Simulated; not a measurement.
Crystal: ZrTiN2.

```
Zr Ti N
1.0
     1.57391    0.90870    5.11815
    -1.57391    0.90870    5.11815
     0.00000   -1.81740    5.11815
Zr Ti N
1 1 2
Direct
  0.50000 0.50000 0.50000
  0.00000 0.00000 0.00000
  0.25633 0.25633 0.25633
  0.74367 0.74367 0.74367
```

The cell comes from a database or a generator and needn't be the stable form of this composition.

Base run:

- Program: an electronic-structure code
- Functional: LDA
- Potentials or basis: built-in PAW
- Cutoff: 420 eV
- Density cutoff: 1680 eV
- k mesh: 10 × 10 × 10
- Occupations: fermi-dirac, width 0.05 eV
- Spin: no spin polarisation

Its results: band gap on the k mesh none (metal or under the smearing width); pressure -15.9 GPa; largest force 0.218 eV/Å.

Q: After a change of settings the same cell gave: band gap on the k mesh none (metal or under the smearing width); pressure -5.0 GPa; largest force 0.223 eV/Å. Which change was it?
A. functional from LDA to PBEsol; k mesh from 10 × 10 × 10 to 8 × 8 × 8
B. functional from LDA to PBEsol
C. functional from LDA to r2SCAN; cutoff from 420 eV to 500 eV; density cutoff from 1680 eV to 2000 eV
D. functional from LDA to PBEsol; spin from no spin polarisation to spin-orbit coupling, no magnetisation; potential files from those of the base run to others of the same set

A: C.

Caveats: the PAW data sets come from PBE, with cores solved anew for the run's functional, which leaves a small shift of forces and pressure.

Not every run made on this cell is shown here.

Cost: 5 timed runs behind this (inputs of 4 atoms) needed 2.4 to 52 s of wall time each (median 5.5 s), on 1 to 2 threads of various Arm Neoverse and Intel Xeon processors. For example: LDA band structure, 3.1 s on 2 threads; PBEsol band structure with spin-orbit coupling, 52 s on 2 threads. The times give a sense of scale, and aren't a controlled comparison. The hosts were shared, so the times are rough. The program was a development build.
